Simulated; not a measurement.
**Elastic constants of TiOs: input and output**

Computed with DFT PBEsol, scalar-relativistic, plane waves, PAW.

Launched with:
```bash
dft run input.yaml --threads 1 --pin off --max-ram 3072MiB --backend cpu --events-out ev --progress --plain --runs-dir out
```

Input (bare energies are in eV):
```yaml
crystal:
  lattice:
    - [3.0618553586, 0.0, 0.0]
    - [0.0, 3.0618553586, 0.0]
    - [0.0, 0.0, 3.0618553586]
  atoms:
    - { symbol: Ti, position: [0.5, 0.5, 0.5] }
    - { symbol: Os, position: [0.0, 0.0, 0.0] }
basis:
  ecutwfc: 420
kpoints:
  mp_grid: { grid: [14, 14, 14] }
hamiltonian:
  xc: pbesol
scf:
  occupations: { method: fermi_dirac, width: 0.15 }
output:
  forces: true
  stress: true
  eigenvalues: true
elastic:
  mode: relaxed_ion
  amplitude: 0.005
```

From the output:
```
--- Elastic constants: 2 strain directions × 4 members + reference (group order 48) ---
  dense FFT box of the reference and of every strained cell: 24×24×24
  strains applied: 11, 23; error gains: componentwise 1.00 (the most a stress slope's error grows in a printed constant), spectral 1.73 (1 for all six strains in a standard setting)
  C = ∂σ_k/∂η_j (tension-positive GPa; Voigt order 11 22 33 23 13 12):
       489.683    154.681    154.681     -0.000     -0.000     -0.000
       154.681    489.683    154.681     -0.000     -0.000     -0.000
       154.681    154.681    489.683     -0.000     -0.000     -0.000
        -0.000     -0.000      0.000    125.787      0.000      0.000
         0.000      0.000     -0.000      0.000    125.787      0.000
         0.000     -0.000     -0.000      0.000      0.000    125.787
  reference stress σ⁰ (GPa):     -0.000     -0.000     -0.000     -0.000     -0.000     -0.000
  C* (energy form; C + prestress term) asymmetry max|C*_kj − C*_jk| = 8.527e-14 GPa — a small one proves nothing (zero by symmetry where the batch's group is 432, −43m or m−3m); a large one is finite-difference/SCF noise where every solve ...
  moduli (Voigt/Reuss/Hill, GPa): K = 266.35/266.35/266.35   G = 142.47/139.70/141.09   E = 359.74   ν = 0.275
  mechanically stable: yes (min eigenvalue of sym C = 125.79 GPa)
  strain η (Voigt 11):  stress-route row diagonal C_11 = 489.68 GPa, energy-path curvature d²(F+E_count+ΔE)/dδ²/Ω₀ = 489.68 GPa
    cells at ±δ against ±2δ: C11 489.76 and 490.00 GPa, apart by 0.05 % of the column's largest entry
         δ    σ_11 (GPa) F (eV) n_scf n_hpsi n_pw
    -1.000e-2      -5.0724      -13726.3784346       8   97006    572   relax 0 steps, max|allowed force component| 1.18e-29 eV/Å
    -5.000e-3      -2.4922      -13726.3818143       5   93701    579   relax 0 steps, max|allowed force component| 7.10e-30 eV/Å
     5.000e-3       2.4054      -13726.3818408       5   88692    587   relax 0 steps, max|allowed force component| 1.03e-29 eV/Å
     1.000e-2       4.7276      -13726.3786398       7   80523    587   relax 0 steps, max|allowed force component| 3.94e-31 eV/Å
  strain η (Voigt 23):  stress-route row diagonal C_44 = 125.79 GPa, energy-path curvature d²(F+E_count+ΔE)/dδ²/Ω₀ = 125.78 GPa
    cells at ±δ against ±2δ: C44 125.80 and 125.82 GPa, apart by 0.02 % of the column's largest entry
         δ    σ_23 (GPa) F (eV) n_scf n_hpsi n_pw
    -1.000e-2      -1.2582      -13726.3817978       7  142187    579   relax 0 steps, max|allowed force component| 3.94e-31 eV/Å
    -5.000e-3      -0.6290      -13726.3826425       4  116309    587   relax 0 steps, max|allowed force component| 5.92e-30 eV/Å
     5.000e-3       0.6290      -13726.3826425       4  115298    587   relax 0 steps, max|allowed force component| 6.31e-30 eV/Å
     1.000e-2       1.2582      -13726.3817978       6  124321    579   relax 0 steps, max|allowed force component| 1.34e-29 eV/Å
```

The run took 96 s on 1 thread of Arm Neoverse V1 (shared host), peak memory 0.52 GiB.

In a metal, frequencies and elastic constants depend on the k mesh and the smearing, soft modes and shear constants most. Spin–orbit coupling is left out, which can shift energies with elements as heavy as these.